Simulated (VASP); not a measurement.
PrZn:

```
CELL_PARAMETERS angstrom
3.69200 0.00000 0.00000
0.00000 3.69200 0.00000
0.00000 0.00000 3.69200
ATOMIC_POSITIONS crystal
Pr 0.00000 0.00000 0.00000
Zn 0.50000 0.50000 0.50000
```

```yaml
Program: VASP 6.6.1
Task: single point
Functional: PBE
Potentials_or_basis: VASP PAW PBE potentials, release 64 (Pr, Zn)
Cutoff: 520 eV
k_mesh: 7 × 7 × 7
Occupations: fermi-dirac, width 0.05 eV
Spin: collinear spin, ferromagnetic start
Starting_moments: "[2.0, 0.0] μB"
```

On this cell: pressure -0.1 GPa; largest force zero by symmetry; net moment 2.68 μB per cell; site moments Pr +2.17; Zn +0.03 μB; band gap on the k mesh none (metal or under the smearing width).

The same run follows on a disturbed copy (atoms moved at random, drawn with an rms of 0.05 Å):

```xyz
2
Lattice="3.6920 0.0000 0.0000 0.0000 3.6920 0.0000 0.0000 0.0000 3.6920" Properties=species:S:1:pos:R:3 pbc="T T T"
Pr   -0.0296    0.0078    0.0308
Zn    1.8724    1.9183    1.8226
```

**Question.** What does the disturbed cell give?

**Answer.** The energy (extrapolated to zero smearing) moves by +6.6 meV/atom; pressure 0.0 GPa; largest force 0.266 eV/Å; net moment 2.68 μB per cell; site moments Pr +2.17; Zn +0.03 μB; band gap on the k mesh none (metal or under the smearing width).

Forces on the atoms (eV/Å):
```
Pr   0.147  0.169 -0.143
Zn  -0.147 -0.169  0.143
```

Stress tensor (GPa, compression positive):
```
 0.04  0.10 -0.09
 0.10  0.04 -0.10
-0.09 -0.10  0.04
```

Caveats: the magnetic or orbital state may not be the lowest; spin-orbit coupling is left out, which moves the levels of the heavy elements; without U or exact exchange the f levels are misplaced, which can close gaps and shift moments and volumes.

Timing: of two timed runs behind this (PBE single point; inputs of 2 atoms), the shorter took 50 s of wall time and the longer 12 min, on one MPI rank of Intel Xeon Platinum 8559C (Emerald Rapids). Launch command: `mpirun -np 1 vasp_std > vasp.out`. The hosts were shared with other jobs, which can slow a run.
